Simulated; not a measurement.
ZrO2: gradients before and after relaxing the atoms

Start: an entry of the Crystallography Open Database (COD), atoms as given.

Space group Pca2_1 (No. 29); a = 5.2600, b = 5.0680, c = 5.0770 Å.

| site | Wyckoff | site symmetry | x | y | z |
| --- | --- | --- | --- | --- | --- |
| Zr | 4a | 1 | 0.9700 | 0.7330 | 0.7500 |
| O5 | 4a | 1 | 0.6390 | 0.9320 | 0.8940 |
| O9 | 4a | 1 | 0.7710 | 0.4630 | 0.0000 |

One atom of each set is listed.

Computed with an electronic-structure code: DFT, PBE, plane waves and PAW, scalar-relativistic, 420 eV cutoff, Γ-centred 4×5×5 k-points, Fermi–Dirac smearing 0.02 eV.

The largest force at the start is 0.24 eV/Å. Relaxing the ions at fixed cell moves them by 0.049 Å at most (atom 5, O) and 0.033 Å rms. End positions:

Zr (0.9690, 0.7329, 0.7535)
O5 (0.6315, 0.9287, 0.8894)
O9 (0.7672, 0.4610, 0.0011)

```tsv
site	moved (Å)	first shell before	first shell after	V_zz before (10²¹ V/m²)	η before
Zr	0.019	7 O at 2.05–2.26 Å	7 O at 2.04–2.26 Å	-4.35	0.88
O5	0.049	3 Zr at 2.05–2.15 Å	3 Zr at 2.04–2.16 Å	-2.35	0.61
O9	0.023	4 Zr at 2.11–2.26 Å	4 Zr at 2.13–2.26 Å	2.00	0.13
```

**Question.** How do the gradients change?

**Answer.** 

```json
{"site": "Zr", "V_zz after": "4.42", "η after": "0.82", "change of V_zz": "–"}
{"site": "O5", "V_zz after": "-2.53", "η after": "0.65", "change of V_zz": "-0.18"}
{"site": "O9", "V_zz after": "2.09", "η after": "0.23", "change of V_zz": "+0.09"}
```

The largest change of V_zz along a kept axis is on O5, from -2.35 to -2.53. The whole tensor moves most on Zr, by 1.49 along its most changed direction. In per cent, |V_zz| changes by +4 to +8 on O (all sites that start above 0.5, bar those whose gradient vanishes or changes sign or whose main axis turns by over 40°). On Zr the largest principal value lies along another axis in the second run, so the two V_zz can't be compared directly.

At this cell the PBE pressure is 6 GPa, so with PBE the cell would grow if it were relaxed. Without spin–orbit coupling (the program notes it for Zr) the gradients can shift by some per cent, and by up to a factor of two, as the program warns.

Cost: of two timed runs behind this (inputs of 12 atoms), the shorter took 33 s of wall time and the longer 1.7 min, on one thread of Arm Neoverse V1. Launch command: `dft run input.yaml --threads 1 --pin off --max-ram 2560MiB --backend cpu --events-out ev --progress --plain --runs-dir out`. The hosts were shared, and the program was a development build.
